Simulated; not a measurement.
# Relaxing Cs2GeF6

Theory: DFT PBE, scalar-relativistic, plane waves, PAW.

The start is a database structure of Cs2GeF6, space group Fm-3m (No. 225).

The final relaxation ran on this input, with the default PAW datasets:

```yaml
crystal:
  lattice:
    - [0.0, 4.5722685692, 4.5722685692]
    - [4.5722685692, 0.0, 4.5722685692]
    - [4.5722685692, 4.5722685692, 0.0]
  atoms:
    - { symbol: Cs, position: [0.25, 0.25, 0.25] }
    - { symbol: Cs, position: [0.75, 0.75, 0.75] }
    - { symbol: Ge, position: [0.0, 0.0, 0.0] }
    - { symbol: F, position: [0.7992309692, 0.2007690308, 0.2007690308] }
    - { symbol: F, position: [0.2007690308, 0.7992309692, 0.2007690308] }
    - { symbol: F, position: [0.2007690308, 0.7992309692, 0.7992309692] }
    - { symbol: F, position: [0.7992309692, 0.2007690308, 0.7992309692] }
    - { symbol: F, position: [0.2007690308, 0.2007690308, 0.7992309692] }
    - { symbol: F, position: [0.7992309692, 0.7992309692, 0.2007690308] }
basis:
  ecutwfc: 420
kpoints:
  mp_grid: { grid: [4, 4, 4] }
hamiltonian:
  xc: pbe
scf:
  occupations: { method: gaussian, width: 0.02 }
output:
  forces: true
  stress: true
  eigenvalues: true
relax:
  adjacent_minimum: "off"
  f_tol: 0.01
  max_steps: 80
  cell: { stress_tol: 0.05 }
```

Launched as:

```bash
dft run input.yaml --threads 1 --pin off --max-ram 2560MiB --backend cpu --events-out ev --progress --plain --runs-dir out
```

Time: 30 s on 1 thread of Arm Neoverse V2, with other jobs on the host, peak memory 0.46 GiB.

The program printed at the end:

```
SCF converged after 6 iterations
Free energy (F): -20494.989809 eV
Harris-Foulkes:  -20494.989809 eV  (|F-HF|=3.64e-11)
Internal energy: -20494.989809 eV  (E = F + TS)
E sigma→0 (E₀):  -20494.989809 eV
Fermi energy:    3.250961 eV
--- Per-component energies (eV) ---
  E_band       = -608.036035
  E_kinetic    = 1636.016676
  E_local      = -9389.377022  (includes V_loc(G=0)·N_el)
  E_nonlocal   = 926.627997
  E_hartree    = 3957.040752
  E_xc         = -903.040010
  E_vxc        = -931.605631  (∫ρ·V_xc dr)
  E_paw        = -13364.230886  (= ΣΔE_a)
  E_vpaw       = -763.791884  (= ΣTr[D̂ρ^β])
  E_aug_tail   = 0.012375  (compensation charges beyond the density's cutoff)
  E_ewald      = -3358.039691
  E_smearing   =  0.000000  (= −TS)
  E_closure    =  0.000000  (closes the sum)
  Σ components = -20494.989809   (vs F -20494.989809, Δ=0.00e0)
--- Forces (eV/Å), atoms counted from 1 ---
  atom   1  Cs     0.00000000     0.00000000     0.00000000
  atom   2  Cs     0.00000000     0.00000000     0.00000000
  atom   3  Ge     0.00000000     0.00000000     0.00000000
  atom   4  F      0.00596154     0.00000000     0.00000000
  atom   5  F      0.00000000     0.00596154     0.00000000
  atom   6  F     -0.00596154     0.00000000     0.00000000
  atom   7  F      0.00000000    -0.00596154     0.00000000
  atom   8  F      0.00000000     0.00000000     0.00596154
  atom   9  F      0.00000000     0.00000000    -0.00596154
  max |Σ_I F_I| component: 2.33e-18 eV/Å
--- Stress (GPa, compression-positive) ---
        0.044914       0.000000       0.000000
        0.000000       0.044914       0.000000
        0.000000       0.000000       0.044914
  P = ⅓ Tr σ = 0.0449 GPa (0.449 kbar)
--- Relaxed structure (4 steps of the walk, 4 accepted, 2 SCFs on fresh bases) ---
  F+E_penalty+E_count = -20494.98980924 eV   max|allowed force component| = 5.962e-3 eV/Å   (the final SCF, on the basis selected at the relaxed cell)
  cell:  # Å, volume = 195.0742 Å³
    - [0.000000, 4.603166, 4.603166]
    - [4.603166, 0.000000, 4.603166]
    - [4.603166, 4.603166, 0.000000]
  atoms:
    - { symbol: Cs, position: [0.250000, 0.250000, 0.250000] }
    - { symbol: Cs, position: [0.750000, 0.750000, 0.750000] }
    - { symbol: Ge, position: [0.000000, 0.000000, 0.000000] }
    - { symbol: F, position: [0.800507, 0.199493, 0.199493] }
    - { symbol: F, position: [0.199493, 0.800507, 0.199493] }
    - { symbol: F, position: [0.199493, 0.800507, 0.800507] }
    - { symbol: F, position: [0.800507, 0.199493, 0.800507] }
    - { symbol: F, position: [0.199493, 0.199493, 0.800507] }
    - { symbol: F, position: [0.800507, 0.800507, 0.199493] }
```

Total energies depend on the potentials used, so only differences within one code and one set of settings carry meaning.

The result has space group Fm-3m (No. 225). Around Cs lie 12 F at 3.29 Å; Ge is coordinated by 6 F at 1.84 Å; around F lie 1 Ge at 1.84 Å.

Against the elements it lies at -2.769 eV/atom. Energies over the elements count from the elements' standard structures at the same level (F₂ as a molecule), with no empirical corrections.

Symmetry constrained the relaxation, so the result can be a saddle point.